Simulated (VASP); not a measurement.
Input of a VASP 6.6.1 run:

The input INCAR:

```
PREC = Accurate
ENCUT = 600
EDIFF = 1E-7
ISMEAR = 0
SIGMA = 0.02
LREAL = F
LASPH = T
NELM = 100
ALGO = Normal
ISIF = 3
LWAVE = F
LCHARG = F
GGA = PE
IBRION = 2
NSW = 80
EDIFFG = -0.004
```

The input KPOINTS:

```
Automatic mesh
0
Gamma
  6 6 6
```

POSCAR

```
LiTaO3
1.0
    2.5770000000      1.4878316400      4.5943333300
   -2.5770000000      1.4878316400      4.5943333300
    0.0000000000     -2.9756632900      4.5943333300
Li Ta O
2 2 6
Direct
    0.2808000000      0.2808000000      0.2808000000
    0.7808000000      0.7808000000      0.7808000000
    0.0009000000      0.0009000000      0.0009000000
    0.5009000000      0.5009000000      0.5009000000
    0.1192700000      0.3637000000      0.7264300000
    0.7264300000      0.1192700000      0.3637000000
    0.3637000000      0.7264300000      0.1192700000
    0.2264300000      0.8637000000      0.6192700000
    0.8637000000      0.6192700000      0.2264300000
    0.6192700000      0.2264300000      0.8637000000
```

Potentials or basis: VASP PAW PBE potentials, release 64 (Li_sv, Ta_pv, O).

Command:

```console
$ cat potpaw_PBE.64/Li_sv/POTCAR potpaw_PBE.64/Ta_pv/POTCAR potpaw_PBE.64/O/POTCAR > POTCAR
$ mpirun -np 1 vasp_std > vasp.out
```

(1) Predict the space group after relaxing (to 0.05 Å).

(2) Predict the relaxed cell.

(3) Estimate the relaxed volume.

(4) Predict the band gap on the k mesh.

Answers

(1) R3c (No. 161).

(2) a = 5.524 Å, b = 5.524 Å, c = 5.524 Å, α = 56.05°, β = 56.05°, γ = 56.05°.

(3) 10.83 Å³/atom.

(4) 3.72 eV, indirect (least direct gap 3.73 eV).

Caveat: the cutoff is under 1.25 times the usual one of these potentials, so pressure, stress and relaxed cells hold a basis-set (Pulay) error; spin-orbit coupling is left out, which moves the levels of the heavy elements.

Cost: the PBE cell relaxation behind this (10 atoms in its input) took 30 min (wall time) on one MPI rank of Intel Xeon 6975P-C (Granite Rapids). The host was shared with other jobs, which can slow a run.
